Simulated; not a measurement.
How much do the gradients of As2O3 depend on the method?

Cell: a structure deposited in the COD, ions relaxed with PBE at fixed cell.

```cif
data_As2O3
_symmetry_space_group_name_H-M 'Fd-3m:1'
_symmetry_Int_Tables_number 227
_cell_length_a 11.0771
_cell_length_b 11.0771
_cell_length_c 11.0771
_cell_angle_alpha 90.000
_cell_angle_beta 90.000
_cell_angle_gamma 90.000
loop_
_atom_site_label
_atom_site_type_symbol
_atom_site_symmetry_multiplicity
_atom_site_Wyckoff_symbol
_atom_site_fract_x
_atom_site_fract_y
_atom_site_fract_z
As As 32 e 0.3956 0.3956 0.8956
O O 48 f 0.5722 0.7500 0.2500
```

One atom of each set is listed; the run and its k-mesh use a cell of 20 atoms with edges of 7.83, 7.83, 7.83 Å.

First run. Level of theory: DFT, PBE, plane waves and PAW, scalar-relativistic, 420 eV cutoff, Γ-centred 3×3×3 k-points, Fermi–Dirac smearing 0.02 eV.

```json
{"site": "As", "V_zz (10²¹ V/m²)": "-25.7", "η": "0.00"}
{"site": "O", "V_zz (10²¹ V/m²)": "11.62", "η": "0.83"}
```

Second run. The same atoms and settings, except that the functional is r2SCAN and the cutoff is 500 eV.

**Question.** Given the first result, estimate the second.

**Answer.** 

```tsv
site	V_zz	η	change of V_zz
As	-27.7	0.00	-1.91
O	12.17	0.81	+0.55
```

The largest change of V_zz is on As, from -25.7 to -27.7. In per cent, |V_zz| changes by +7 on As, +5 on O (all sites that start above 0.5).

For the second run: The largest force is 0.6 eV/Å, so the atoms aren't at the calculated equilibrium and relaxing them would move these values.

Of two timed runs behind this (inputs of 20 atoms), the shorter took 26 s of wall time and the longer 36 s, on one thread of Intel Xeon 6975P-C (Granite Rapids). Launch command: `dft run input.yaml --threads 1 --pin off --max-ram 2560MiB --backend cpu --events-out ev --progress --plain --runs-dir out`. The hosts were shared, and the program was a development build.
